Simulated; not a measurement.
The system is NbB2.

```xyz
3
Lattice="3.0860 0.0000 0.0000 -1.5430 2.6726 0.0000 0.0000 0.0000 3.3060" Properties=species:S:1:pos:R:3 pbc="T T T"
Nb    0.0000    0.0000    0.0000
B     1.5430    0.8909    1.6530
B     0.0000    1.7817    1.6530
```

Below is the output of the program for this cell. Logs are shortened: lines on timing, memory, paths and dates and some standing lists are left out, and cuts for length are marked.

```text
Warning: RAYON_NUM_THREADS=2 ignored (pool sized by the plan → 2); use --threads N
scf.n_extra_bands = 7 over 10 filled bands (N_el = 19.0): the run solves 17 bands
Engine: dft, x86_64-unknown-linux-gnu
Pseudopotentials: kind: paw
Pseudopotential: Nb, paw, valence charge 13, recommended cutoff 420 eV (normal), Nb.paw
Pseudopotential: B, paw, valence charge 3, recommended cutoff 420 eV (normal), B.paw
Functional definition: PBEsol
  exchange = pbesol_x
  correlation = pbesol_c
Crystal: 3 atoms, lattice volume = 27.266 Å³
Basis set: ecut = 420 eV, 551 PW (Γ), exchange–correlation on 48×48×48 points (8 copies of the dense FFT grid, shifted against one another)
Bands: 17, of which v1, the nominal top of the filled ones, is band 10 counted from 1 (9 counted from 0)
Symmetry: 24 space group operations
Space group: P6/mmm (ITA 191), of the structure as read, at distance tolerance 3.0e-5 Å
k-points: 70 of 800
Non-local potential: Nb, projectors of the file, l = 0: 3, l = 1: 2, l = 2: 2, l = 3: 1
Non-local potential: B, projectors of the file, l = 0: 2, l = 1: 2, l = 2: 1
PAW form: soft (Blöchl's): semilocal exchange-correlation on the pseudo side does not see the compensation charge
PAW frozen core: Nb, regenerated for the run's functional, and the local potential with it (the file was generated under x = pbe(κ = 0.804, μ = 0.2195149727645171), c = pbe(β = 0.06672455060314922))
PAW frozen core: B, regenerated for the run's functional, and the local potential with it (the file was generated under x = pbe(κ = 0.804, μ = 0.2195149727645171), c = pbe(β = 0.06672455060314922))
PAW one-centre angular grid: Nb, 590 points (default); XC on 64 Gauss nodes
PAW one-centre angular grid: B, 110 points (default); XC on 64 Gauss nodes
Initial density: superposition of atomic densities (neutral atoms: chi_scale 0, normalization atom), corrected by the library's trained network
Initial wavefunctions: pseudopotential atomic-orbital guess
Functional: x = pbesol(κ = 0.804, μ = 0.12345679012345678), c = pbesol(β = 0.046)
SCF iter   1: F=—  HF=-4803.157713 eV  |F-HF|=—  |Δ(HF+E_count)|=         —  Δρ=4.12e-3  dr2=5.72e-3  ethr=1.77e-3  ⟨swp⟩=5.4  Hψ=6029  notcnv=0  defer=39
preconditioner: auto → none  [metal: Δε(μ)=0.061 eV  Ē_g=11.775 eV  σ=0.050 eV  W_gap=0.29  n_scr=8 (ndim 8)  ℏωp=23.6 eV  f_vac=0.000  D(μ)=1.31/eV (n_scr^D=8)  sad-step TF]
SCF iter   2: F=—  HF=-4803.156862 eV  |F-HF|=—  |Δ(HF+E_count)|=   8.51e-4  Δρ=2.88e-3  dr2=3.49e-3  ethr=3.01e-5  ⟨swp⟩=1.3  Hψ=1811  notcnv=0  defer=57
SCF iter   3: F=—  HF=-4803.155956 eV  |F-HF|=—  |Δ(HF+E_count)|=   9.06e-4  Δρ=6.56e-4  dr2=6.46e-5  ethr=1.84e-5  ⟨swp⟩=2.2  Hψ=1353  notcnv=0  defer=57
SCF iter   4: F=—  HF=-4803.155931 eV  |F-HF|=—  |Δ(HF+E_count)|=   2.46e-5  Δρ=1.57e-4  dr2=3.21e-6  ethr=3.40e-7  ⟨swp⟩=2.0  Hψ=1729  notcnv=0  defer=57
iter 5 did not close the SCF: its close was put off for the readings that it lacked (scf_convergence_deferred on its scf_iter line)
SCF iter   5: F=-4803.155931 eV  HF=-4803.155931 eV  |F-HF|=7.39e-8  |Δ(HF+E_count)|=   3.25e-7  Δρ=2.08e-5  dr2=9.65e-8  ethr=1.69e-8  ⟨swp⟩=2.2  Hψ=1603  notcnv=0  defer=57
SCF iter   6: F=-4803.155931 eV  HF=-4803.155931 eV  |F-HF|=4.12e-9  |Δ(HF+E_count)|=   3.54e-8  Δρ=6.79e-6  dr2=6.35e-9  ethr=5.08e-10  ⟨swp⟩=5.5  Hψ=5072  notcnv=0
SCF 1 converged in 6 iterations: F = -4803.155931 eV  dr2 = 6.35e-9
  greatest PAW one-centre occupation: 0.998 electrons in one spin orbital (limit 2), on the Nb atom at site 0 (counted from 0), in its partial waves of l = 0
NSCF: frozen V_eff on 129 k-points
SCF converged after 6 iterations
Free energy (F): -4803.155931 eV
Harris-Foulkes:  -4803.155931 eV  (|F-HF|=4.12e-9)
Internal energy: -4803.145961 eV  (E = F + TS)
E sigma→0 (E₀):  -4803.150946 eV
Entropy (-TS):   -0.009970 eV (-3.323 meV/atom)
Fermi energy:    18.623321 eV
--- Per-component energies (eV) ---
  E_band       = -15.220615
  E_kinetic    = 498.784734
  E_local      = -700.204380  (includes V_loc(G=0)·N_el)
  E_nonlocal   = 142.378975
  E_hartree    = 225.361103
  E_xc         = -241.778495
  E_vxc        = -293.108283  (∫ρ·V_xc dr)
  E_paw        = -3168.500018  (= ΣΔE_a)
  E_vpaw       = -113.792463  (= ΣTr[D̂ρ^β])
  E_aug_tail   = 0.000004  (compensation charges beyond the density's cutoff)
  E_ewald      = -1559.406015
  E_core_change = 0.218131  (= ΣΔE_core)
  E_smearing   = -0.009970  (= −TS)
  E_closure    = 0.000000  (closes the sum)
  Σ components = -4803.155931   (vs F -4803.155931, Δ=0.00e0)
--- Forces (eV/Å), atoms counted from 1 ---
  atom   1  Nb     0.00000000    -0.00000000     0.00000000
  atom   2  B     -0.00000000     0.00000000     0.00000000
  atom   3  B      0.00000000    -0.00000000    -0.00000000
  max |Σ_I F_I| component: 5.55e-17 eV/Å
--- Stress (GPa, compression-positive) ---
        1.240242      -0.000000      -0.000000
       -0.000000       1.240242      -0.000000
       -0.000000      -0.000000      -1.073963
  P = ⅓ Tr σ = 0.4688 GPa (4.688 kbar)
--- Band table (eV; the first three rows and the last of 70) ---
  k-point 0: bands = ["-36.9708", "-13.2065", "-12.7258", "-12.7258", "4.3092", "14.2859", "14.3101", "14.3101", "15.4907", "19.9324", "19.9324", "21.8357", "21.8357", "22.9853", "22.9853", "23.1140", "26.3861"]
  k-point 1: bands = ["-36.9672", "-13.2641", "-12.7213", "-12.7213", "4.5643", "13.4133", "14.4870", "14.4870", "16.2503", "19.0920", "19.0920", "21.2935", "21.2935", "23.0913", "24.2131", "24.2131", "26.3555"]
  k-point 2: bands = ["-36.9587", "-13.4005", "-12.7104", "-12.7104", "5.2589", "12.0150", "15.0111", "15.0111", "17.4500", "17.9260", "17.9260", "20.0161", "20.0161", "23.0365", "26.2864", "26.4733", "26.4733"]
  k-point 69: bands = ["-36.8420", "-13.3782", "-13.2854", "-13.1409", "8.0028", "8.9587", "12.4638", "14.1945", "14.3299", "20.8813", "23.0162", "23.1157", "23.6606", "24.5236", "24.7096", "27.3766", "27.5437"]
```

Q: What input gives this log?

A: Band structure with PBEsol, no spin polarisation. The files as run (others can give the same):

input.yaml
```yaml
crystal:
  lattice:
    - [3.086, 0.0, 0.0]
    - [-1.543, 2.6725543961, 0.0]
    - [0.0, 0.0, 3.306]
  atoms:
    - { symbol: Nb, position: [0.0, 0.0, 0.0] }
    - { symbol: B, position: [0.6666666667, 0.3333333333, 0.5] }
    - { symbol: B, position: [0.3333333333, 0.6666666667, 0.5] }
hamiltonian:
  xc: pbesol
  pseudopotentials: { kind: paw }
kpoints:
  mp_grid: { grid: [10, 10, 8] }
  band_path:
    path:
      - [[0.0, 0.0, 0.0], [0.5, 0.0, 0.0], [0.3333333333, 0.3333333333, 0.0], [0.0, 0.0, 0.0], [0.0, 0.0, 0.5], [0.5, 0.0, 0.5], [0.3333333333, 0.3333333333, 0.5], [0.0, 0.0, 0.5]]
      - [[0.5, 0.0, 0.5], [0.5, 0.0, 0.0]]
      - [[0.3333333333, 0.3333333333, 0.0], [0.3333333333, 0.3333333333, 0.5]]
    npoints: 14
scf:
  occupations: { method: fermi_dirac, width: 0.05 }
  n_extra_bands: 7
output:
  forces: true
  stress: true
  eigenvalues: true
  fatbands: false
```

Potentials or basis: built-in PAW.
Launch:
```bash
$ dft run input.yaml --threads 2 --pin off --max-ram 5632MiB --backend cpu --events-out ev --progress --plain --runs-dir out
```

Caveat: the PAW data sets come from PBE, with cores solved anew for the run's functional, which leaves a small shift of forces and pressure.

The PBEsol band structure behind this (3 atoms in its input) took 1.2 s (wall time) on 2 threads of Intel Xeon Platinum 8375C (Ice Lake), with a peak memory of 0.37 GiB. The host was shared with other jobs. The program was a development build.
